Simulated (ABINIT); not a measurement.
A run of ABINIT 10.8.3 (patched build) is set up as follows.

run.abi

```
# Datasets: one volume each
ndtset 7
getwfk -1
scalecart1 3*0.9795861087
scalecart2 3*0.9864848297
scalecart3 3*0.9932883884
scalecart4 3*1.0000000000
scalecart5 3*1.0066227096
scalecart6 3*1.0131594038
scalecart7 3*1.0196128224

# Pseudopotentials
pp_dirpath "./"
pseudos "In.GGA_PBE-JTH_sp.xml, As.GGA_PBE-JTH_sp.xml"

# Structure
acell 3*1.0 Angstrom
rprim
     0.0000000000     3.0180000000     3.0180000000
     3.0180000000     0.0000000000     3.0180000000
     3.0180000000     3.0180000000     0.0000000000
ntypat 2
znucl 49 33
natom 2
typat 1 2
xred
     0.0000000000     0.0000000000     0.0000000000
     0.7500000000     0.7500000000     0.7500000000

# Plane-wave basis
ecut 15.0
pawecutdg 30.0

# k points
kptopt 1
ngkpt 8 8 8
nshiftk 1
shiftk 0.0 0.0 0.0

# Exchange and correlation
ixc -109134

# Bands and occupations
nband 8
occopt 3
tsmear 0.00183747

# SCF cycle
nstep 100
tolvrs 1.0e-9

# Output
iomode 3
prtwf 1
prtden 0
prteig 0
prtebands 0
enunit 2
```

Potentials or basis: JTH PAW PBE v2.0 sp.

Run with:

```console
$ abinit run.abi > log 2>&1
```

Task: Predict the equilibrium volume.

Result: 29.97 Å³/atom (rough: see the caveat).

Task: Estimate the bulk modulus.

Result: 51 GPa (rough).

Energy against volume, from the lowest point:
```
volume (Å³/atom)  energy (meV/atom)
          25.840             115.92
          26.389              82.85
          26.939              55.85
          27.489              34.74
          28.039              18.73
          28.588               7.25
          29.138               0.00
```

Caveat: the cutoff is too short for stress, so the log's stress isn't used; pressures at fixed basis lie under the slope of the energies; the minimum lies near or beyond the end of the volumes run; the PAW data sets were made with another functional, which shifts forces and pressure a little; this set keeps more shells in the core, which shifts pressures and gaps; the atomic spheres overlap.

Timing: the PW91 equation of state behind this (2 atoms in its input) took 59 s of wall time on one thread of Arm Neoverse V2. The host was shared with other jobs.
